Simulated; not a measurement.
**Does this entry for Y₅Si₃ lie near equilibrium?**

The cell is a Materials Project structure (computed, not necessarily an observed phase).

Space group P6_3/mcm (No. 193); a = 8.4527, c = 6.4012 Å, γ = 120.00°.

```
site  Wyckoff  site symmetry       x       y       z
  Y1       6g            m2m  0.0000  0.7566  0.7500
  Y7       4d            3.2  0.3333  0.6667  0.5000
  Si       6g            m2m  0.3939  0.0000  0.7500
```

One atom of each set is listed.

The numbers come from a DFT calculation (PBE, plane waves and PAW, scalar-relativistic, 420 eV cutoff, Γ-centred 4×4×5 k-points, Fermi–Dirac smearing 0.05 eV).

Task: Do the atoms and the cell lie near the calculated equilibrium?

Result: Yes. The largest force is 0.041 eV/Å, on atom 4 (Y: 3 Si at 2.91–3.07 Å; also 2 Si at 3.44 Å), and the pressure is -0.2 GPa.

Run time: the run behind this (16 atoms in its input) took 41 s of wall time on one thread of Arm Neoverse V1. The host was shared, so the time is rough. The program was a development build.
